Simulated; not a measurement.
## Li2CaGeO4, a database entry at a rescaled volume

```yaml
crystal:
  lattice:
    - [-2.60536, 2.60536, 3.34222]
    - [2.60536, -2.60536, 3.34222]
    - [2.60536, 2.60536, -3.34222]
  atoms:
    - { symbol: O, position: [0.34800, 0.34800, 0.39800] }
    - { symbol: O, position: [0.65200, 0.05000, 0.00000] }
    - { symbol: O, position: [0.95000, 0.95000, 0.60200] }
    - { symbol: O, position: [0.05000, 0.65200, 0.00000] }
    - { symbol: Ca, position: [0.50000, 0.50000, 0.00000] }
    - { symbol: Ge, position: [0.00000, 0.00000, 0.00000] }
    - { symbol: Li, position: [0.75000, 0.25000, 0.50000] }
    - { symbol: Li, position: [0.25000, 0.75000, 0.50000] }
```

Level: PBE, no spin polarisation; 420 eV; 7×7×7 Γ-centred mesh; fermi-dirac occupations (width 0.1 eV); the program, fixed geometry.

Problem. What does the stress say?

Solution. The pressure is 0.0 GPa (compression positive), so with the atoms held at these fractions the cell is close to zero pressure. The principal stresses -0.3, -0.3, 0.7 GPa differ, so its shape would change too.

Problem. What is the band gap?

Solution. The gap is 4.15 eV, indirect (the least direct gap found is 4.31 eV).

Problem. Which atom feels the largest force, and which way?

Solution. The largest is on O1 (and as large on other atoms): 0.47 eV/Å, components (0.31, 0.31, 0.19). It makes 169° with the line to a nearest neighbour, Ge6 at 1.77 Å, pointing away from it.

Problem. What is the character of the valence top and the conduction bottom?

Solution. Within 0.7 eV of the edges, the states project mainly on O p (97 %) below the gap and on Li s (28 %), O s (26 %) and O p (16 %) above it.

Problem. What is the formation energy?

Solution. -2.24 eV an atom against the elements' usual phases (free molecules for gases, crystals otherwise, with no correction for O₂ or N₂), so it is bound against them; other compounds may still compete. Relaxing would lower it.

Problem. Which element gives electrons and which takes them?

Solution. Bader charges in e: Li +0.88, Ca +1.58, Ge +2.28, O -1.41. In the mean Ge gives up most and O takes most.

Problem. Describe some of the short contacts.

Solution. O–Ge at 1.77 Å: least valence density 1.03 e/Å³ and ELF 0.46 there. O–Li at 2.00 Å: least valence density 0.18 e/Å³ and ELF 0.04 there, a closed-shell (ionic or weak) contact. Ca–O at 2.43 Å: least valence density 0.23 e/Å³ and ELF 0.08 there, a closed-shell (ionic or weak) contact. Both are smooth PAW fields, read partly inside the augmentation spheres.

Origin: a database entry at a rescaled volume.

Run time: the run behind this (8 atoms in its input) needed 2.2 min (wall time) on one thread (processor not recorded). The program was a development build.
